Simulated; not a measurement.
Fe:

```
Fe
1.0
    -1.48050    1.48050    1.48050
     1.48050   -1.48050    1.48050
     1.48050    1.48050   -1.48050
Fe
1
Direct
  0.00000 0.00000 0.00000
```

The cell isn't the ideal one: volume scaled by 1.08.

| Property | Result |
| --- | --- |
| Program | unnamed code |
| Task | relaxation of cell and atoms |
| Functional | Slater exchange only |
| Potentials or basis | all-electron LAPW, relativistic spinors |
| Basis error allowed | 0.001 eV/atom |
| k mesh | 10 × 10 × 10 |
| Occupations | fermi-dirac, width 0.025 eV |
| Spin | spin-orbit coupling, no magnetisation |

At the start: volume 12.98 Å³/atom.

Problem. Where does the relaxation end?

Solution. Over 6 steps the energy falls by 411.3 meV/atom and the volume is 10.27 Å³/atom (-20.8 %); space group Im-3m (No. 229, to 0.05 Å).

Step by step:
| step | energy change (eV) | largest force (eV/Å) | volume (Å³) |
| --- | --- | --- | --- |
| 1 | 0.0000 | 0.0000 | 12.98 |
| 2 | -0.3511 | 0.0000 | 11.17 |
| 3 | -0.3870 | 0.0000 | 9.77 |
| 4 | -0.4107 | 0.0000 | 10.35 |
| 5 | -0.4113 | 0.0000 | 10.27 |
| 6 | -0.4113 | 0.0000 | 10.27 |

Final structure:
```
Fe
1.0
    -1.36952    1.36952    1.36952
     1.36952   -1.36952    1.36952
     1.36952    1.36952   -1.36952
Fe
1
Direct
  0.00000 0.00000 0.00000
```

Caveat: the run has no spin polarisation.

The run behind this needed 53 s of wall time on 2 threads of Arm Neoverse V1, with a peak memory of 0.35 GiB. Command: `dft run input.yaml --threads 2 --pin off --max-ram 6144MiB --backend cpu --events-out ev --progress --plain --runs-dir out`. The host was shared with other jobs. The program was a development build.
